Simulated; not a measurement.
Crystal: HfTaN2.

```
CELL_PARAMETERS angstrom
1.58632 0.91586 5.13439
-1.58632 0.91586 5.13439
0.00000 -1.83172 5.13439
ATOMIC_POSITIONS crystal
Ta 0.50000 0.50000 0.50000
Hf 0.00000 0.00000 0.00000
N 0.74970 0.74970 0.74970
N 0.25030 0.25030 0.25030
```

The cell comes from a database or a generator and needn't be the stable form of this composition.

Program: an electronic-structure code. Alike in all runs: task band structure; potentials or basis all-electron LAPW, scalar-relativistic; no spin polarisation; cell as given; k mesh 10 × 10 × 10; cutoff (eV) 324; smearing fermi-dirac 0.05 eV; basis error allowed 0.002 eV/atom.

**Question.** Order these runs on this cell by their pressure, lowest first.
A. level r2SCAN
B. level PBEsol
C. level LDA

**Answer.** C (-14.0 GPa), B (-7.7 GPa), A (-3.1 GPa).

Timing: 3 timed runs behind this (inputs of 4 atoms) needed 73 to 86 s of wall time each, on 2 threads of Arm Neoverse V1. The hosts were shared, and the program was a development build.
